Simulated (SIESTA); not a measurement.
Crystal: SiOs.

```xyz
2
Lattice="2.9378 0.0000 0.0000 0.0000 2.9378 0.0000 0.0000 0.0000 2.9378" Properties=species:S:1:pos:R:3 pbc="T T T"
Os    0.0000    0.0000    0.0000
Si    1.4689    1.4689    1.4689
```

The cell comes from a database or a generator and needn't be the stable form of this composition.

Base run:

| Quantity | Value |
| --- | --- |
| Program | SIESTA 5.4.2 |
| Functional | LDA |
| Potentials or basis | PseudoDojo 0.4 standard (PBE files, fully relativistic) |
| Basis | TZP (energy shift 0.002 Ry) |
| Grid cutoff | 800 Ry |
| Energy shift | 0.002 Ry |
| k mesh | 7 × 7 × 7 |
| Occupations | fermi-dirac, width 0.05 eV |
| Spin | non-collinear spin, ferromagnetic start, spin-orbit coupling |
| Starting moments | [[0.577, 0.577, 0.577], [0.0, 0.0, 0.0]] μB |

Its results: band gap on the k mesh none (metal or under the smearing width); pressure -5.8 GPa; net moment 0.00 μB per cell.

**Question.** The run is repeated on the same cell with these changes: functional from LDA to PBE; basis from TZP (energy shift 0.002 Ry) to DZP (energy shift 0.002 Ry). What comes out?

**Answer.** Band gap on the k mesh none (metal or under the smearing width); pressure 3.9 GPa; net moment 0.00 μB per cell.

Several settings changed at once, so the effect can't be laid on one alone.

Caveats: semicore shells carry a single zeta, which can move pressures by several GPa and volumes by a few percent; the basis of atomic orbitals isn't converged, which shifts pressures, moduli and gaps; the potentials were made for another functional, which shifts forces and pressure (some runs).

Wall times with 2 atoms in the input: PBE single point with spin-orbit coupling, 5.1 min; LDA single point with spin-orbit coupling, 6.4 min. They ran on one thread of Arm Neoverse V1. The times give a sense of scale, and aren't a controlled comparison. The hosts were shared, so the times are rough.
